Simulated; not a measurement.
GaN: V on a Ga site

Computed with an electronic-structure code, DFT PBE, scalar-relativistic, plane waves, PAW. Settings: 420 eV cutoff, 2×2×2 k-mesh, shifted by half a step, Gaussian smearing of 0.01 eV, collinear spin.

Host crystal, relaxed:

```
Ga N
1.0
     0.00000    2.27424    2.27424
     2.27424    0.00000    2.27424
     2.27424    2.27424    0.00000
Ga N
1 1
Direct
  0.00000 0.00000 0.00000
  0.75000 0.75000 0.75000
```

Supercell of 32 atoms, rows in host cell vectors: -1 -1 3; -1 -1 -1; 3 -1 -1. Atoms relax at the host's cell, keeping the symmetry that the supercell leaves at the site. The cell is small, so energies carry finite-size errors of tenths of an eV. The host's Kohn–Sham gap is 1.54 eV. Atoms are taken from and returned to the elements' standard states. Charged cells are corrected for image charges with the computed static dielectric tensor (mean 11.0) and aligned with the host's potential at far atoms (alignment terms reach 0.15 eV; the program doubts the alignment in some charges, where it is up to 0.15 eV). No band-filling term is added, and the Fermi level counts from the host's valence band top.

Defect: V on a Ga site at (0.000, 0.000, 0.000) of the host cell.

Task: What is the formation energy of the neutral defect?

Result: 0.45 eV.

Task: Does the neutral defect carry a moment, and how do its surroundings relax?

Result: It changes the cell's moment by 2.00 μB. The nearest neighbours before are 4 N at 1.97 Å; after relaxation the atoms near the site are 4 N at 1.97 Å; the largest move is 0.00 Å.

Task: Charges +1, 0, -1 were computed. Which is stable where in the gap?

Result: Among the charges computed the stable one is +1 at the valence band top, changing to 0 at 1.49 eV. In charge -1 the extra carrier would gain by moving to a band edge of the host, so it isn't bound in the gap. In charge +1, -1 the cell has partly filled bands: a level of the defect may be part filled, the carrier may sit in the host's bands, or levels may cross between the k points, so transitions that involve it are doubtful. Without the alignment that the program doubts, the level (+1/0) would lie at 1.60 eV, outside the gap, so these runs don't decide whether the defect changes charge there. Levels between neighbouring charges: (+1/0) 1.49 eV, (0/-1) 3.14 eV.

Timing: 7 of the runs behind this needed 4 to 67 s of wall time each (median 28 s), on 1 to 4 threads of Arm Neoverse V2 (where recorded). For example: PBE single point, 6 s on 4 threads; PBE relaxation (3 runs), 38 to 67 s each on 4 threads. Launch command of the longest: `dft run input.yaml --threads 4 --pin off --max-ram 6144MiB --backend cpu --events-out ev --progress --plain --runs-dir out`. The times give a sense of scale, and aren't a controlled comparison. Some machines were shared with other jobs. The program was a development build.
